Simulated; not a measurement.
Method: DFT PBE, scalar-relativistic, plane waves, PAW. All cells share a 420 eV cutoff and Γ-centred k meshes spaced at most about 0.3 Å⁻¹ (about 0.25 or finer for metals, 2π included). No spin polarisation.

These are static total energies at zero pressure.

Two forms of Rb2PbO2 were relaxed alike.

A.

Space group P6_3/mmc (No. 194). a = 3.814 Å, b = 3.814 Å, c = 23.614 Å, α = 90.00°, β = 90.00°, γ = 120.00°
```tsv
atom	site	symmetry	x	y	z
Rb	4f	3m.	0.6667	0.3333	0.1222
Pb	2b	-6m2	0.0000	0.0000	0.7500
O	4f	3m.	0.6667	0.3333	0.8143
```

B.

Space group P-1 (No. 2). a = 7.693 Å, b = 7.979 Å, c = 10.638 Å, α = 76.20°, β = 70.48°, γ = 61.20°
| atom | site | symmetry | x | y | z |
| --- | --- | --- | --- | --- | --- |
| Rb | 2i | 1 | 0.0088 | 0.0673 | 0.1756 |
| Rb | 2i | 1 | 0.5082 | 0.7316 | 0.4937 |
| Rb | 2i | 1 | 0.0345 | 0.5672 | 0.1425 |
| Rb | 2i | 1 | 0.5170 | 0.5483 | 0.1696 |
| Pb | 2i | 1 | 0.5423 | 0.0602 | 0.1236 |
| Pb | 2i | 1 | 0.9927 | 0.7029 | 0.5277 |
| O | 2i | 1 | 0.7202 | 0.2143 | 0.0175 |
| O | 2i | 1 | 0.3036 | 0.1927 | 0.0059 |
| O | 2i | 1 | 0.2111 | 0.5941 | 0.6457 |
| O | 2i | 1 | 0.8264 | 0.5146 | 0.6252 |

Problem. Which form is favoured at zero pressure, and by what margin per atom?

Solution. B is lower, by 0.35 eV/atom. A has space group P6_3/mmc (No. 194), 29.8 Å³/atom and no gap on its mesh; B has space group P-1 (No. 2), 26.8 Å³/atom and a gap of 1.89 eV. Counting O atoms around Pb and Rb (those within 1.25 times the shortest such distance or 1.15 times the sum of covalent radii; the shortest distance is added where it is long for a bond; a slash parts the counts of unlike sites), A has Rb 3, Pb 6 from 2.7 Å and B has Rb 3/4/5, Pb 3. In A, Rb has 3 O at 2.66 Å and 3 Pb at 3.74 Å; around Pb lie 6 O at 2.68 Å and 6 Rb at 3.74 Å; around O lie 3 Rb at 2.66 Å, 3 Pb at 2.68 Å and 1 O at 3.04 Å. In B, Rb on its first site is surrounded by 3 O at 2.83–2.91 Å, 1 O at 3.11 Å, 5 Pb at 3.73–4.16 Å and 7 Rb at 3.89–4.24 Å; Pb on its first site is surrounded by 3 O at 2.14–2.30 Å, 1 Pb at 3.35 Å, 9 Rb at 3.73–4.18 Å and 1 O at 4.08 Å; O on its first site is surrounded by 1 Pb at 2.14 Å and 5 Rb at 2.86–3.02 Å; 7 more sites not described. Origin: A, invented; B, reached from a Materials Project cell.

No dispersion correction is applied, so the spacing and binding between layers, chains or molecules are poorly described (P6_3/mmc), and this can change margins and order among such cells. These runs have no spin–orbit coupling, which can matter for Pb. Kohn–Sham gaps at this level usually fall short of measured ones. The missing spin–orbit coupling can work the other way here. Cells relaxed within their symmetry can be saddle points.
